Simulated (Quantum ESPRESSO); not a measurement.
# Ti3InC (P1) in Quantum ESPRESSO: reference runs

How does Ti3InC come out in PBE? The cell is run as given.

Everything below comes from runs of Quantum ESPRESSO 7.5. Logs are shortened: lines on timing, memory, paths and dates and some standing lists are left out, and cuts for length are marked.

### 1 Starting point

The typed cell holds 5 atoms: a = 4.066 Å, b = 4.135 Å, c = 4.124 Å, α = 94.06°, β = 86.69°, γ = 86.62°.

The cell comes from a database or a generator and needn't be the stable form of this composition.

### 2 Single point, PBE

The input, pw.in:

```
&CONTROL
  calculation = 'scf'
  prefix = 'pwscf'
  outdir = './tmp'
  pseudo_dir = './pseudo'
  tprnfor = .true.
  tstress = .true.
  disk_io = 'nowf'
/
&SYSTEM
  ibrav = 0
  nat = 5
  ntyp = 3
  ecutwfc = 55
  ecutrho = 440
  nbnd = 36
  occupations = 'smearing'
  smearing = 'fd'
  degauss = 0.00367493
/
&ELECTRONS
  conv_thr = 1d-09
  electron_maxstep = 120
  mixing_beta = 0.5
/
ATOMIC_SPECIES
Ti    47.8670 ti_pbe_v1.4.uspp.F.UPF
In   114.8180 In.pbe-dn-rrkjus_psl.0.2.2.UPF
C     12.0110 C.pbe-n-kjpaw_psl.1.0.0.UPF
CELL_PARAMETERS angstrom
   4.0620992000    0.1230216500    0.1205343400
   0.1230216500    4.1307048100   -0.1483170900
   0.1205343400   -0.1483170900    4.1194341900
ATOMIC_POSITIONS crystal
Ti     0.5217703900    0.4973190900    0.9393029900
Ti     0.4651276800    0.0109226800    0.5406809400
Ti     0.9645854700    0.5056897800    0.5107476500
In     0.0126083500    0.0108281800    0.0099869900
C      0.5359081100    0.4752402700    0.4992814300
K_POINTS automatic
7 7 7 0 0 0
```

Potentials or basis: SSSP 1.3 efficiency PBE.

Started as:

```bash
OMP_NUM_THREADS=1 pw.x -in pw.in > pw.out
```

pw.out:

```text
This program is part of the open-source Quantum ESPRESSO suite
     for quantum simulation of materials; please cite
         "P. Giannozzi et al., J. Phys.:Condens. Matter 21 395502 (2009);
         "P. Giannozzi et al., J. Phys.:Condens. Matter 29 465901 (2017);
         "P. Giannozzi et al., J. Chem. Phys. 152 154105 (2020);
     in publications or presentations arising from this work. More details at

     file In.pbe-dn-rrkjus_psl.0.2.2.UPF: wavefunction(s)  5S renormalized
     file C.pbe-n-kjpaw_psl.1.0.0.UPF: wavefunction(s)  2S 2P renormalized

     G-vector sticks info
     --------------------
     sticks:   dense  smooth     PW     G-vecs:    dense   smooth      PW
     Sum        2099    1055    307                72439    25613    4101

     Using Slab Decomposition

     bravais-lattice index     =            0
     lattice parameter (alat)  =       7.6832  a.u.
     unit-cell volume          =     464.9956 (a.u.)^3
     number of atoms/cell      =            5
     number of atomic types    =            3
     number of electrons       =        53.00
     number of Kohn-Sham states=           36
     kinetic-energy cutoff     =      55.0000  Ry
     charge density cutoff     =     440.0000  Ry
     scf convergence threshold =      1.0E-09
     mixing beta               =       0.5000
     number of iterations used =            8  plain     mixing
     Exchange-correlation= SLA  PW   PBX  PBC
                           (   1   4   3   4   0   0   0)

     celldm(1)=   7.683152  celldm(2)=   0.000000  celldm(3)=   0.000000
     celldm(4)=   0.000000  celldm(5)=   0.000000  celldm(6)=   0.000000

     crystal axes: (cart. coord. in units of alat)
               a(1) = (   0.999102   0.030258   0.029646 )
               a(2) = (   0.030258   1.015976  -0.036480 )
               a(3) = (   0.029646  -0.036480   1.013204 )

     reciprocal axes: (cart. coord. in units 2 pi/alat)
               b(1) = (  1.002740 -0.030957 -0.030455 )
               b(2) = ( -0.030957  0.986505  0.036424 )
               b(3) = ( -0.030455  0.036424  0.989170 )

     PseudoPot. # 1 for Ti read from file:
     ti_pbe_v1.4.uspp.F.UPF
     Pseudo is Ultrasoft + core correction, Zval = 12.0
     Generated by new atomic code, or converted to UPF format
     Using radial grid of  851 points,  6 beta functions with:
                l(1) =   0
                l(2) =   0
                l(3) =   1
                l(4) =   1
                l(5) =   2
                l(6) =   2
     Q(r) pseudized with  6 coefficients,  rinner =    1.000   1.000   1.000
                                                       1.000   1.000

     PseudoPot. # 2 for In read from file:
     In.pbe-dn-rrkjus_psl.0.2.2.UPF
     Pseudo is Ultrasoft + core correction, Zval = 13.0
     Generated using "atomic" code by A. Dal Corso  v.5.0.99 svn rev. 10869
     Using radial grid of 1241 points,  6 beta functions with:
                l(1) =   0
                l(2) =   0
                l(3) =   1
                l(4) =   1
                l(5) =   2
                l(6) =   2
     Q(r) pseudized with 0 coefficients

     PseudoPot. # 3 for C  read from file:
     C.pbe-n-kjpaw_psl.1.0.0.UPF
     Pseudo is Projector augmented-wave + core cor, Zval =  4.0
     Generated using "atomic" code by A. Dal Corso  v.5.1
     Shape of augmentation charge: PSQ
     Using radial grid of 1073 points,  4 beta functions with:
                l(1) =   0
                l(2) =   0
                l(3) =   1
                l(4) =   1
     Q(r) pseudized with 0 coefficients

     atomic species   valence    mass     pseudopotential
     Ti               12.00    47.86700     Ti( 1.00)
     In               13.00   114.81800     In( 1.00)
     C                 4.00    12.01100     C ( 1.00)

     No symmetry found

   Cartesian axes

     site n.     atom                  positions (alat units)
         1        Ti     tau(   1) = (   0.5641968   0.4867868   0.9490324  )
         2        Ti     tau(   2) = (   0.4810698   0.0054472   0.5612111  )
         3        Ti     tau(   3) = (   0.9941626   0.5243235   0.5276407  )
         4        In     tau(   4) = (   0.0132207   0.0110184   0.0100976  )
         5        C      tau(   5) = (   0.5646087   0.4808348   0.5044252  )

     number of k points=   172  Fermi-Dirac smearing, width (Ry)=  0.0037

     Number of k-points >= 100: set verbosity='high' to print them.

     Dense  grid:    72439 G-vectors     FFT dimensions: (  54,  54,  54)

     Smooth grid:    25613 G-vectors     FFT dimensions: (  40,  40,  40)

     Check: negative core charge=   -0.000003

     Initial potential from superposition of free atoms

     starting charge      49.9961, renormalised to      53.0000

     negative rho (up, down):  4.090E-03 0.000E+00
     Starting wfcs are   43 randomized atomic wfcs

     Self-consistent Calculation

     iteration #  1     ecut=    55.00 Ry     beta= 0.50
     Davidson diagonalization with overlap
     ethr =  1.00E-02,  avg # of iterations =  2.3

     negative rho (up, down):  3.633E-03 0.000E+00

     total energy              =    -519.78531344 Ry
     estimated scf accuracy    <       3.20335071 Ry

     iteration #  2     ecut=    55.00 Ry     beta= 0.50
     Davidson diagonalization with overlap
     ethr =  6.04E-03,  avg # of iterations =  2.3

     negative rho (up, down):  3.121E-03 0.000E+00

     total energy              =    -520.57818733 Ry
     estimated scf accuracy    <       1.75734023 Ry

     iteration #  3     ecut=    55.00 Ry     beta= 0.50
     Davidson diagonalization with overlap
     ethr =  3.32E-03,  avg # of iterations =  2.0

     negative rho (up, down):  2.915E-03 0.000E+00

     total energy              =    -520.84335112 Ry
     estimated scf accuracy    <       1.48424345 Ry

     iteration #  4     ecut=    55.00 Ry     beta= 0.50
     Davidson diagonalization with overlap
     ethr =  2.80E-03,  avg # of iterations =  1.4

     negative rho (up, down):  2.802E-03 0.000E+00

     total energy              =    -520.99506274 Ry
     estimated scf accuracy    <       0.05646391 Ry

     iteration #  5     ecut=    55.00 Ry     beta= 0.50
     Davidson diagonalization with overlap
     ethr =  1.07E-04,  avg # of iterations =  5.9

     negative rho (up, down):  2.715E-03 0.000E+00

     total energy              =    -521.00132791 Ry
     estimated scf accuracy    <       0.06410609 Ry

     iteration #  6     ecut=    55.00 Ry     beta= 0.50
     Davidson diagonalization with overlap
     ethr =  1.07E-04,  avg # of iterations =  2.1

     negative rho (up, down):  2.554E-03 0.000E+00

     total energy              =    -521.01010718 Ry
     estimated scf accuracy    <       0.02446861 Ry

     iteration #  7     ecut=    55.00 Ry     beta= 0.50
     Davidson diagonalization with overlap
     ethr =  4.62E-05,  avg # of iterations =  1.2

     negative rho (up, down):  2.389E-03 0.000E+00

     total energy              =    -521.01217250 Ry
     estimated scf accuracy    <       0.00069929 Ry

     iteration #  8     ecut=    55.00 Ry     beta= 0.50
     Davidson diagonalization with overlap
     c_bands:  1 eigenvalues not converged
     c_bands:  1 eigenvalues not converged
     c_bands:  1 eigenvalues not converged
     c_bands:  1 eigenvalues not converged
     c_bands:  1 eigenvalues not converged
     c_bands:  1 eigenvalues not converged
     c_bands:  1 eigenvalues not converged
     c_bands:  1 eigenvalues not converged
     c_bands:  1 eigenvalues not converged
     c_bands:  1 eigenvalues not converged
     c_bands:  1 eigenvalues not converged
     ethr =  1.32E-06,  avg # of iterations =  9.5

     negative rho (up, down):  2.365E-03 0.000E+00

     total energy              =    -521.01233805 Ry
     estimated scf accuracy    <       0.00013745 Ry

     iteration #  9     ecut=    55.00 Ry     beta= 0.50
     Davidson diagonalization with overlap
     ethr =  2.59E-07,  avg # of iterations =  2.1

     negative rho (up, down):  2.352E-03 0.000E+00

     total energy              =    -521.01235776 Ry
     estimated scf accuracy    <       0.00000820 Ry

     iteration # 10     ecut=    55.00 Ry     beta= 0.50
     Davidson diagonalization with overlap
     ethr =  1.55E-08,  avg # of iterations =  4.3

     negative rho (up, down):  2.347E-03 0.000E+00

     total energy              =    -521.01236049 Ry
     estimated scf accuracy    <       0.00000622 Ry

     iteration # 11     ecut=    55.00 Ry     beta= 0.50
     Davidson diagonalization with overlap
     ethr =  1.17E-08,  avg # of iterations =  2.0

     negative rho (up, down):  2.346E-03 0.000E+00

     total energy              =    -521.01236158 Ry
     estimated scf accuracy    <       0.00000010 Ry

     iteration # 12     ecut=    55.00 Ry     beta= 0.50
     Davidson diagonalization with overlap
     ethr =  1.84E-10,  avg # of iterations =  4.0

     negative rho (up, down):  2.346E-03 0.000E+00

     total energy              =    -521.01236161 Ry
     estimated scf accuracy    <       0.00000004 Ry

     iteration # 13     ecut=    55.00 Ry     beta= 0.50
     Davidson diagonalization with overlap
     ethr =  7.28E-11,  avg # of iterations =  2.0

     negative rho (up, down):  2.346E-03 0.000E+00

     total energy              =    -521.01236162 Ry
     estimated scf accuracy    <          5.7E-09 Ry

     iteration # 14     ecut=    55.00 Ry     beta= 0.50
     Davidson diagonalization with overlap
     ethr =  1.08E-11,  avg # of iterations =  3.4

     negative rho (up, down):  2.347E-03 0.000E+00

     total energy              =    -521.01236162 Ry
     estimated scf accuracy    <          2.3E-09 Ry

     iteration # 15     ecut=    55.00 Ry     beta= 0.50
     Davidson diagonalization with overlap
     ethr =  4.29E-12,  avg # of iterations =  1.9

     negative rho (up, down):  2.347E-03 0.000E+00

     End of self-consistent calculation

     Number of k-points >= 100: set verbosity='high' to print the bands.

     the Fermi energy is    15.4385 ev

!    total energy              =    -521.01236162 Ry
     estimated scf accuracy    <          9.8E-11 Ry
     smearing contrib. (-TS)   =      -0.00258459 Ry
     internal energy E=F+TS    =    -521.00977703 Ry

     The total energy is F=E-TS. E is the sum of the following terms:
     one-electron contribution =    -139.15305484 Ry
     hartree contribution      =     102.62567923 Ry
     xc contribution           =    -107.21845836 Ry
     ewald contribution        =    -371.08174537 Ry
     one-center paw contrib.   =      -6.18219768 Ry

     convergence has been achieved in  15 iterations

     negative rho (up, down):  2.347E-03 0.000E+00

     Forces acting on atoms (cartesian axes, Ry/au):

     atom    1 type  1   force =    -0.07837306    0.03126474    0.30570902
     atom    2 type  1   force =     0.05478463   -0.09263690   -0.10364054
     atom    3 type  1   force =     0.29569806    0.03437457   -0.03140724
     atom    4 type  2   force =    -0.03483670   -0.02343891    0.03921749
     atom    5 type  3   force =    -0.23727294    0.05043650   -0.20987874

     Total force =     0.564535     Total SCF correction =     0.000017

     Computing stress (Cartesian axis) and pressure

     negative rho (up, down):  2.347E-03 0.000E+00
          total   stress  (Ry/bohr**3)                   (kbar)     P=      331.66
   0.00268721  -0.00007748  -0.00057999          395.30      -11.40      -85.32
  -0.00007748   0.00167278   0.00047066          -11.40      246.07       69.24
  -0.00057999   0.00047066   0.00240366          -85.32       69.24      353.59

=------------------------------------------------------------------------------=
   JOB DONE.
=------------------------------------------------------------------------------=
```

Wall time 6.9 min (1 thread of Intel Xeon Platinum 8488C (Sapphire Rapids), shared host); peak memory 0.58 GiB.

What came out:

- Free energy: -7088.7343 eV
- Pressure: 33.2 GPa
- Largest force: 8.247 eV/Å
- Band gap on the k mesh: none (metal or under the smearing width)

Forces in eV/Å, atoms in the order of the input:
```
Ti  -2.015  0.804  7.860
Ti   1.409 -2.382 -2.665
Ti   7.603  0.884 -0.808
In  -0.896 -0.603  1.008
C   -6.101  1.297 -5.396
```

Levels at points of the mesh, in eV from the Fermi level:
| k point | band 25 | band 26 | band 27 | band 28 | band 29 | band 30 |
| --- | --- | --- | --- | --- | --- | --- |
| (0.00, 0.00, 0.00) | -1.22 | -0.87 | -0.57 | 0.98 | 1.25 | 1.61 |

Caveat: so large a pressure means that the cell lies far from this level's equilibrium, or that cutoff or potentials fall short; forces of over 1 eV/Å show positions far from the minimum, so gaps and moduli don't describe the material at rest.
